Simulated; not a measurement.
MnSe: equation of state with LDA

MnSe:

```xyz
2
Lattice="0.0000 2.9100 2.9100 2.9100 0.0000 2.9100 2.9100 2.9100 0.0000" Properties=species:S:1:pos:R:3 pbc="T T T"
Se    4.3650    4.3650    4.3650
Mn    0.0000    0.0000    0.0000
```

```yaml
Program: an electronic-structure code
Task: equation of state
Functional: LDA
Potentials_or_basis: built-in PAW
Cutoff: 420 eV
Density_cutoff: 1680 eV
k_mesh: 8 × 8 × 8
Occupations: fermi-dirac, width 0.05 eV
Spin: collinear spin, ferromagnetic start
Starting_moments: "[0.0, 4.0] μB"
```

```json
{
  "Equilibrium volume": "22.10 Å³/atom (rough: see the caveat)",
  "Bulk modulus": "24 GPa (rough)"
}
```

Energy against volume, from the lowest point:
| volume (Å³/atom) | energy (meV/atom) |
| --- | --- |
| 23.164 | 0.00 |
| 23.656 | 4.75 |
| 24.149 | 11.65 |
| 24.642 | 20.50 |
| 25.135 | 31.23 |
| 25.628 | 44.03 |
| 26.121 | 58.87 |

All runs of the series together: 31 s on 2 threads of Arm Neoverse V2 (shared host).

Caveat: the fit is doubtful: noisy points or a state that changes with volume; the minimum lies near or beyond the end of the volumes run.
